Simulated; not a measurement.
Crystal: CaHg.

```
CELL_PARAMETERS angstrom
3.75465 0.00000 0.00000
0.00000 3.75465 0.00000
0.00000 0.00000 3.75465
ATOMIC_POSITIONS crystal
Hg 0.50000 0.50000 0.50000
Ca 0.00000 0.00000 0.00000
```

The cell comes from a database or a generator and needn't be the stable form of this composition.

- Program: an electronic-structure code
- Task: relaxation of cell and atoms
- Functional: PBE
- Potentials or basis: built-in PAW
- Cutoff: 420 eV (not typed: the program's choice for these potentials)
- k mesh: 7 × 7 × 7
- Occupations: fermi-dirac, width 0.05 eV
- Spin: no spin polarisation

At the start: volume 26.47 Å³/atom.

Q: Where does the relaxation end?

A: It ends after 4 steps and the volume is 27.42 Å³/atom (+3.6 %); space group Pm-3m (No. 221, to 0.05 Å).

Step by step:
```csv
step,energy change (eV),largest force (eV/Å),volume (Å³)
1,0.0000,0.0000,52.93
2,-0.0079,0.0000,54.71
3,-0.0079,0.0000,54.84
4,-0.0082,0.0000,54.84
```

Final structure:
```
Hg Ca
1.0
     3.79925    0.00000    0.00000
     0.00000    3.79925    0.00000
     0.00000    0.00000    3.79925
Hg Ca
1 1
Direct
  0.50000 0.50000 0.50000
  0.00000 0.00000 0.00000
```

Caveat: the plane-wave basis is chosen anew once the cell has moved, so the energies of steps on either side of that aren't comparable.

Run time: the PBE cell relaxation behind this (2 atoms in its input) needed 3.6 s (wall time) on 2 threads of Intel Xeon at 2.7 GHz, with a peak memory of 0.35 GiB. Launch command: `dft run input.yaml --threads 2 --pin off --max-ram 5632MiB --backend cpu --events-out ev --progress --plain --runs-dir out`. The host was shared, and the program was a development build.
